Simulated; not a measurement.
The system is YN.

```
CELL_PARAMETERS angstrom
0.00000 2.64799 2.64799
2.64799 0.00000 2.64799
2.64799 2.64799 0.00000
ATOMIC_POSITIONS crystal
Y 0.00000 0.00000 0.00000
N 0.25000 0.25000 0.25000
```

The cell comes from a database or a generator and needn't be the stable form of this composition.

Base run:

```yaml
Program: an electronic-structure code
Functional: PBEsol
Potentials_or_basis: built-in PAW
Cutoff: 420 eV
Density_cutoff: 1680 eV
k_mesh: 9 × 9 × 9
Occupations: fermi-dirac, width 0.05 eV
Spin: no spin polarisation
```

Its results: band gap on the k mesh 2.00 eV, indirect (least direct gap 2.25 eV); pressure -4.4 GPa.

**Question.** The run is repeated on the same cell with these changes: functional from PBEsol to LDA. What comes out?

**Answer.** Band gap on the k mesh 2.01 eV, indirect (least direct gap 2.22 eV); pressure -7.1 GPa.

LDA binds more tightly than PBEsol, so the same cell stands under less pressure.

Caveats: the k mesh misses the band edges, so the gap on the mesh is wider than the one along the path; the PAW data sets come from PBE, with cores solved anew for the run's functional, which leaves a small shift of forces and pressure.

Not every run made on this cell is shown here.

Wall time of the runs with 2 atoms in the input: PBEsol band structure, 2.7 s; LDA band structure, 3.5 s. They ran on 2 threads of Arm Neoverse V1. Each time covers all that its run computed. The hosts were shared, so the times are rough. The program was a development build.
